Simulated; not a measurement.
Theory: DFT LDA, scalar-relativistic, plane waves, PAW. Cutoff 420 eV, Γ-centred k meshes of 1000 to 2744 points, fixed occupations in insulators, in metals Fermi–Dirac smearing of 0.15 eV (Gaussian, 0.2 eV, where magnetic), in cells with a very small gap Gaussian smearing of 0.01 eV, no spin polarisation. Values of metals depend on mesh and smearing. Spin–orbit coupling is left out. Each crystal stands at its own equilibrium volume, in the symmetry named.

**Question.** Order these crystals by the highest optical frequency at Γ (without the LO field), lowest first.
A. PbS (Fm-3m, 2 atoms in the cell, 25.0 Å³/atom, Pb next to 6 S)
B. BP (F-43m, 2 atoms in the cell, 11.3 Å³/atom, B next to 4 P)
C. Y2C (R-3m, 3 atoms in the cell, 21.7 Å³/atom, C next to 6 Y)
D. MnV (Pm-3m, 2 atoms in the cell, 11.1 Å³/atom, Mn next to 8 V)
E. InP (F-43m, 2 atoms in the cell, 24.7 Å³/atom, In next to 4 P)

**Answer.** A (39 cm⁻¹), D (256 cm⁻¹), E (304 cm⁻¹), C (412 cm⁻¹), B (821 cm⁻¹).

Run times: 5 timed runs behind this (LDA phonon) took 16 s to 2.4 min of wall time each (median 41 s), on one thread of various AMD EPYC, Arm Neoverse and Intel Xeon processors. The hosts were shared with other jobs. The program was a development build.
